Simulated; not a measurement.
The system is ZnPt.

```
CELL_PARAMETERS angstrom
2.86400 0.00000 0.00000
0.00000 2.86400 0.00000
0.00000 0.00000 3.51000
ATOMIC_POSITIONS crystal
Pt 0.00000 0.00000 0.00000
Zn 0.50000 0.50000 0.50000
```

```yaml
Program: an electronic-structure code
Task: single point
Functional: PBE
Potentials_or_basis: all-electron LAPW, scalar-relativistic
Cutoff: 277 eV (chosen from the basis error)
Basis_error_allowed: 0.001 eV/atom
k_mesh: 9 × 9 × 8
Occupations: fermi-dirac, width 0.05 eV
Spin: no spin polarisation
```

On this cell: pressure 2.6 GPa; largest force under 0.003 eV/Å; band gap on the k mesh none (metal or under the smearing width).

The same run follows on a disturbed copy (atoms moved at random, drawn with an rms of 0.05 Å):

```
CELL_PARAMETERS angstrom
2.86400 0.00000 0.00000
0.00000 2.86400 0.00000
0.00000 0.00000 3.51000
ATOMIC_POSITIONS crystal
Pt 0.98336 0.00750 0.99367
Zn 0.48172 0.48618 0.49809
```

Question: What does the disturbed cell give?

Answer: The energy (extrapolated to zero smearing) moves by +4.4 meV/atom; pressure 2.8 GPa; largest force 0.282 eV/Å; band gap on the k mesh none (metal or under the smearing width).

Forces in eV/Å, atoms in the order of the input:
```
Pt  -0.020 -0.258  0.111
Zn   0.020  0.258 -0.111
```

Stress tensor (GPa, compression positive):
```
 3.14  0.02 -0.01
 0.02  2.98 -0.14
-0.01 -0.14  2.30
```

Run times: of two timed runs behind this (PBE single point; inputs of 2 atoms), the shorter took 13 s of wall time and the longer 80 s, on one thread of Intel Xeon 6975P-C (Granite Rapids). Launch command: `dft run input.yaml --threads 1 --pin off --max-ram 3072MiB --backend cpu --events-out ev --progress --plain --runs-dir out`. The hosts were shared, and the program was a development build.
